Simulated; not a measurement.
Computed with DFT PBE, scalar-relativistic, plane waves, PAW. Cutoff 420 eV, Γ-centred meshes of about 0.25 Å⁻¹ or finer for metals and 0.3 Å⁻¹ for insulators (2π included), Gaussian smearing. No spin polarisation.

All energies are static (0 K, no zero-point motion).

Two forms of TiB2 were relaxed alike.

1. Space group P4/nmm (No. 129), tetragonal, a = 3.105 Å, c = 5.403 Å. Ti has 9 B at 2.32–2.53 Å, 4 Ti at 2.81 Å and 1 B at 2.88 Å; B on a site of symmetry -4m2 has 4 B at 1.88 Å, 4 B at 2.20 Å and 4 Ti at 2.39 Å; B on a site of symmetry 4mm has 4 B at 1.88 Å, 4 Ti at 2.32 Å and 1 Ti at 2.53 Å.

2. Space group P6/mmm (No. 191), hexagonal, a = 3.032 Å, c = 3.224 Å. Ti is surrounded by 12 B at 2.38 Å; around B lie 3 B at 1.75 Å and 6 Ti at 2.38 Å.

Question: Which would you expect to be lower, and how large is the difference?

Answer: Cell 2 is lower, by 0.68 eV/atom. Cell 1 has the Cu2Sb type, space group P4/nmm (No. 129), 8.7 Å³/atom and no gap on its mesh; cell 2 has the AlB2 type, space group P6/mmm (No. 191), 8.6 Å³/atom and no gap. Counting B atoms around Ti (those within 1.25 times the shortest such distance or 1.15 times the sum of covalent radii; a plus sign parts nearer from farther groups), cell 1 has Ti 9+1 and cell 2 has Ti 12. Cell 1 and cell 2 both hold B–B nets. Both come from trial cells of a structure search. Cell 2 has the structure into which a cell as deposited in COD relaxes.

Trial moments fell under 0.15 μB along the way in P4/nmm and P6/mmm; another start might hold them. With atoms moved at random, cell 2 came back. Cell 1 had no clear such test and can be a saddle point.

Wall-clock times, where recorded: PBE single point (2 runs, 3 to 6 atoms), 3.3 to 10 s each on one thread; PBE cell relaxation (4 runs, 3 to 6 atoms), 13 to 34 s each on one thread; PBE phonon run, 2.1 min on 3 threads. They ran on Arm Neoverse V1. The times give a sense of scale, and aren't a controlled comparison. The hosts were shared, so the times are rough. The program was a development build.
